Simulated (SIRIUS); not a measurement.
# PbSe: equation of state with PBEsol

Crystal: PbSe.

```
Pb Se
1.0
     3.78432    0.00000    0.00000
     0.00000    3.78432    0.00000
     0.00000    0.00000    3.78432
Pb Se
1 1
Direct
  0.00000 0.00000 0.00000
  0.50000 0.50000 0.50000
```

Measurements of this composition are mostly on another form, of space group No. 225.

* Program: SIRIUS 7.12.0
* Task: equation of state
* Functional: PBEsol
* Potentials or basis: all-electron FP-LAPW
* Cutoff: 167 eV
* Basis: apw+lo standard
* k mesh: 7 × 7 × 7
* Occupations: fermi-dirac, width 0.05 eV
* Spin: no spin polarisation

```
Equilibrium volume : 25.38 Å³/atom (rough: see the caveat)
Bulk modulus       : 58 GPa (rough)
```

Energy against volume, from the lowest point:
| volume (Å³/atom) | energy (meV/atom) |
| --- | --- |
| 25.472 | 0.00 |
| 26.014 | 2.59 |
| 26.556 | 8.99 |
| 27.098 | 18.36 |
| 27.640 | 30.90 |
| 28.182 | 45.64 |
| 28.724 | 62.85 |

All runs of the series together: 10 min on 1 thread of Arm Neoverse V1, with other jobs on the host.

Caveat: the minimum lies near or beyond the end of the volumes run; the basis cutoff falls short for Ag, Pd and Pb here, so volumes come out up to a per cent or two small and moduli rough. The run has no spin-orbit coupling, so splittings on Pb are missing.
